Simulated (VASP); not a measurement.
# LiAg: relaxation of cell and atoms with LDA

LiAg:

```
Li Ag
1.0
     3.04688    0.00000    0.00000
     0.00000    3.04688    0.00000
     0.00000    0.00000    3.04688
Li Ag
1 1
Direct
  0.00000 0.00000 0.00000
  0.50000 0.50000 0.50000
```

```json
{"Program": "VASP 6.6.1", "Task": "relaxation of cell and atoms", "Functional": "LDA", "Potentials or basis": "VASP PAW LDA potentials, release 64 (Li_sv, Ag)", "Cutoff": "600 eV", "k mesh": "14 × 14 × 14", "Occupations": "gaussian, width 0.1 eV", "Spin": "no spin polarisation", "Dipole correction": "no", "Further INCAR settings": "ALGO = Normal; EDIFF = 1e-07; IBRION = 2; EDIFFG = -0.005; NSW = 100; ISIF = 3"}
```

```
Pressure after relaxing : 0.0 GPa
Band gap on the k mesh  : none (metal or under the smearing width)
```

Final structure:
```yaml
crystal:
  lattice:
    - [3.04688, 0.00000, 0.00000]
    - [0.00000, 3.04688, 0.00000]
    - [0.00000, 0.00000, 3.04688]
  atoms:
    - { symbol: Li, position: [0.00000, 0.00000, 0.00000] }
    - { symbol: Ag, position: [0.50000, 0.50000, 0.50000] }
```

Levels at points of the mesh, in eV from the Fermi level:
```csv
k point,band 4,band 5,band 6,band 7,band 8,band 9,band 10,band 11
"(0.00, 0.00, 0.00)",-5.76,-4.03,-4.03,-4.03,7.16,7.16,7.16,12.56
"(0.50, 0.00, 0.00)",-4.69,-4.69,-3.97,-1.57,-1.42,11.98,12.16,12.16
"(0.50, 0.50, 0.00)",-4.53,-4.53,-3.47,-0.06,-0.06,2.86,7.59,12.17
"(0.50, 0.50, 0.50)",-5.77,-3.44,-3.44,4.58,4.58,4.58,6.81,6.81
```

It took 17 s on 1 thread of Intel(R) Xeon(R) Platinum 8488C (Sapphire Rapids), on a shared host, peak memory 0.16 GiB.

Caveat: the cutoff is under 1.25 times the usual one of these potentials, so pressure, stress and relaxed cells hold a basis-set (Pulay) error; the relaxation stopped at its first step, so nothing moved.
